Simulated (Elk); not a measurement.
Runs of Elk 11.2.3 (patched build) on Ag. Symmetry: Fm-3m, No. 225, cubic system. Conventional cell: a = 4.085 Å, b = 4.085 Å, c = 4.085 Å, α = 90.00°, β = 90.00°, γ = 90.00°. Around Ag (site symmetry m-3m) lie 12 Ag at 2.89 Å. 

```csv
task,level,potentials or basis,spin,tasks,muffin-tin radii,gmaxvr,lmaxapw,nxlo,rgkmax,gap on the mesh (eV),V0 of scaled cells (Å³/atom),B0 (GPa)
single point,PBE,APW+lo converged,off,"[0, 33, 43, 53]",Ag 2.56 bohr,20,10,2,10,none,-,-
equation of state,PBE,APW+lo converged,off,-,Ag 2.56 bohr,20,10,2,10,-,17.79,(a)
single point,PBEsol,APW+lo converged,off,"[0, 33, 43, 53]",Ag 2.56 bohr,20,10,2,10,none,-,-
equation of state,PBEsol,APW+lo converged,off,-,Ag 2.56 bohr,20,10,2,10,-,16.60,120
single point,PBE,APW+lo,off,[0],Ag 2.56 bohr,14,9,-,8,none,-,-
```

Alike in all rows: cell as given; k mesh 11 × 11 × 11; smearing fermi-dirac 0.05 eV.

Problem. Fill in the values left out.

Solution. (a) 90.

A k mesh can miss the band edges, and the runs leave out spin-orbit coupling on Ag.

A gap of «none» marks a metal or a gap under the smearing width.

Not every run made on this cell is shown here.

Wall time of the runs: PBEsol single point, 9.7 s on 4 threads of Intel Xeon Platinum 8488C (Sapphire Rapids); PBE single point (3 runs), 4.8 to 73 s each on 4 threads of Arm Neoverse V1; PBEsol equation of state, 71 s on 4 threads of Arm Neoverse V1. The times give a sense of scale, and aren't a controlled comparison. The hosts were shared, so the times are rough.
